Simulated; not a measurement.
**SiO$_{2}$: course of a relaxation**

Computed with an electronic-structure code, DFT PBEsol, scalar-relativistic, plane waves, PAW. Run with 420 eV cutoff, 6×4×6 k-mesh, Gaussian smearing of 0.02 eV, no spin polarisation.

What was changed: biaxial strain in the a-b plane, c and atoms relaxed: +2.0 %.

Command:

```bash
dft run input.yaml --threads 2 --pin off --max-ram 5120MiB --backend cpu --events-out ev --progress --plain --runs-dir out
```

Input:

```yaml
crystal:
  lattice:
    - [5.0913586789, 0.0, 0.0]
    - [0.0, 8.4901685558, 0.0]
    - [-2.5446337753, 0.0, 4.3666529734]
  atoms:
    - { symbol: Si, position: [0.5996282503, 0.938492271, 0.3297804789] }
    - { symbol: Si, position: [0.4003717497, 0.438492271, 0.6702195211] }
    - { symbol: Si, position: [0.2699382639, 0.0640073228, 0.6703889169] }
    - { symbol: Si, position: [0.7300617361, 0.5640073228, 0.3296110831] }
    - { symbol: O, position: [0.9110532944, 0.0374693927, 0.4304041536] }
    - { symbol: O, position: [0.0889467056, 0.5374693927, 0.5695958464] }
    - { symbol: O, position: [0.3393599103, 0.001293808, 0.0001206249] }
    - { symbol: O, position: [0.5192466243, 0.4649887706, 0.4301809793] }
    - { symbol: O, position: [0.3425606188, 0.2512494349, 0.6850801151] }
    - { symbol: O, position: [0.6606400897, 0.501293808, 0.9998793751] }
    - { symbol: O, position: [0.4807533757, 0.9649887706, 0.5698190207] }
    - { symbol: O, position: [0.6574393812, 0.7512494349, 0.3149198849] }
basis:
  ecutwfc: 420
kpoints:
  mp_grid: { grid: [6, 4, 6] }
hamiltonian:
  xc: pbesol
scf:
  occupations: { method: gaussian, width: 0.02 }
output:
  forces: true
  stress: true
  eigenvalues: true
relax:
  adjacent_minimum: "off"
  f_tol: 0.008
  max_steps: 40
  cell: { stress_tol: 0.015, fix: [a, b, gamma] }
```

F is the free energy. Steps run on the plane waves of an earlier cell, but the last one, and at times one on the way, on a freshly chosen basis, so a repeated geometry can differ a little in energy. The held parts of the cell keep their stress, so P needn't end at zero.

Steps:

```csv
step,F − F(1) (eV),largest force component (eV/Å),V (Å³/atom),P (GPa)
1,0.0000,0.430,15.730,-1.79
2,-0.0161,0.233,15.744,-1.63
3,-0.0367,0.024,15.829,-0.62
4,-0.0371,0.021,15.829,-0.31
5,-0.0374,0.003,15.828,-0.42
6,-0.0374,0.000,15.827,-0.41
7,-0.0414,0.000,15.827,-0.37
8,-0.0409,0.001,15.842,-0.41
9,-0.0414,0.001,15.842,-0.40
```

Relaxed structure:

```xyz
12
Lattice="5.0914 0.0000 -0.0005 0.0000 8.4902 0.0000 -2.5451 0.0000 4.3982" Properties=species:S:1:pos:R:3 pbc="T T T"
Si    2.2954    7.9680    1.4564
Si    0.2509    3.7229    2.9412
Si   -0.2501    0.5434    2.9418
Si    2.7963    4.7885    1.4558
O     3.6573    0.2437    1.8795
O    -1.1111    4.4888    2.5181
O     1.8309    0.0109    0.0002
O     1.4345    4.0223    1.8791
O     0.0005    2.1332    2.9904
O     0.7153    4.2559    4.3975
O     1.1117    8.2674    2.5185
O     2.5458    6.3782    1.4072
```

Symmetry: C222_1, No. 20, orthorhombic system. The conventional cell has a = 5.091 Å, b = 8.796 Å, c = 8.490 Å, α = 90.00°, β = 90.00°, γ = 90.00°. Si (site symmetry 1) has 4 O at 1.61 to 1.62 Å as nearest neighbours. Around O (site symmetry 1) lie 2 Si at 1.62 Å. O (site symmetry 2) is surrounded by 2 Si at 1.62 Å. Around O (site symmetry 2) lie 2 Si at 1.61 Å.

The run converged. The run took 3.1 min on 2 threads of AMD EPYC 7B13 (Zen 3), with other jobs on the host, peak memory 0.73 GiB.